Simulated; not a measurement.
## NbIr: clamped-ion strain scan

These are results of DFT PBEsol, scalar-relativistic, plane waves, PAW, not measurements. Cutoff 420 eV, Γ-centred 16×16×12 k-points, Gaussian smearing of 0.15 eV. Spin–orbit coupling is left out, which can shift energies with elements as heavy as these. No spin polarisation. Energies are free energies at this smearing, counted from the undisturbed cell; pressure is positive in compression.

The starting cell (as given, not relaxed at this level; it stands at -1.9 GPa, and it needn't be the usual structure):

```
CELL_PARAMETERS angstrom
2.84800 0.00000 0.00000
0.00000 2.84800 0.00000
0.00000 0.00000 3.86300
ATOMIC_POSITIONS crystal
Nb 0.50000 0.50000 0.50000
Ir 0.00000 0.00000 0.00000
```

The cell is strained by ε times the Voigt pattern (0, 0, 0, 1, 0, 0) (xx, yy, zz, yz, xz, xy; engineering shear) with fractional coordinates fixed. The cell is metallic on the mesh throughout.

```tsv
ε	ΔE (meV/atom)	stress summed along the pattern (GPa, tension positive)
-0.1500	158.7	-21.45
-0.0750	39.5	-10.74
0.0000	0.0	0.00
0.0375	9.9	5.42
0.1125	88.9	16.17
```

Run times: 5 of the runs behind this (PBEsol single point; inputs of 2 atoms) needed 5.6 to 16 s of wall time each (median 15 s), on one thread (processor not recorded). The program was a development build.
